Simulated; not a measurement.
OsSi (P2_13) from a database of computed structures was relaxed with 4 functionals, cell and atoms free, the symmetry of the start kept (meshes: PBE 6×6×6, r2SCAN 6×6×6, PBEsol 6×6×6, LDA 6×6×6). Calculated for a static, non-magnetic cell.

The r2SCAN result:
```cif
data_structure
_symmetry_space_group_name_H-M 'P2_13'
_symmetry_Int_Tables_number 198
_cell_length_a 4.7578
_cell_length_b 4.7578
_cell_length_c 4.7578
_cell_angle_alpha 90.000
_cell_angle_beta 90.000
_cell_angle_gamma 90.000
_cell_volume 107.70
loop_
_atom_site_label
_atom_site_type_symbol
_atom_site_symmetry_multiplicity
_atom_site_Wyckoff_symbol
_atom_site_fract_x
_atom_site_fract_y
_atom_site_fract_z
_atom_site_occupancy
Si1 Si 4 a 0.16445 0.33555 0.66445 1
Os1 Os 4 a 0.87640 0.62360 0.37640 1
```

Space group P2_13 (No. 198), cubic; conventional cell a = 4.758 Å, 13.46 Å³ an atom. Si has 7 Os at 2.37–2.77 Å; Os has 7 Si at 2.37–2.77 Å.

Question: Order the functionals by the relaxed volume, smallest first.
A. PBEsol
B. PBE
C. r2SCAN
D. LDA

Answer: D (13.15 Å³/atom), A (13.33 Å³/atom), C (13.46 Å³/atom), B (13.73 Å³/atom).

Question: How does the cell change with PBEsol?

Answer: a = 4.743 Å; the volume differs by -1.0 % from r2SCAN's. Si is surrounded by 7 Os at 2.38–2.74 Å; Os is surrounded by 7 Si at 2.38–2.74 Å.

Question: What lattice does LDA give?

Answer: a = 4.721 Å; the volume differs by -2.3 % from r2SCAN's. Around Si lie 7 Os at 2.36–2.74 Å; around Os lie 7 Si at 2.36–2.74 Å.

Question: Held at the r2SCAN cell, what mean stress does LDA find, and does its sign point to its own minimum?

Answer: Yes. LDA -5.83 GPa, and its relaxed volume is -2.3 % from r2SCAN's. Compression counts positive, so a positive stress asks for a larger cell.

Wall time of the runs with 8 atoms in the input: LDA single point, 5.5 s; PBE band structure, 10 s; LDA relaxation, 16 s; PBE relaxation, 18 s; PBEsol relaxation, 19 s; r2SCAN relaxation, 38 s. They ran on 2 threads of AMD EPYC 7R13 (Zen 3). Launch command: `dft run input.yaml --threads 2 --pin off --max-ram 18432MiB --backend cpu --events-out ev --progress --plain --runs-dir out`. This isn't a like-for-like benchmark. The hosts were shared with other jobs. The program was a development build.
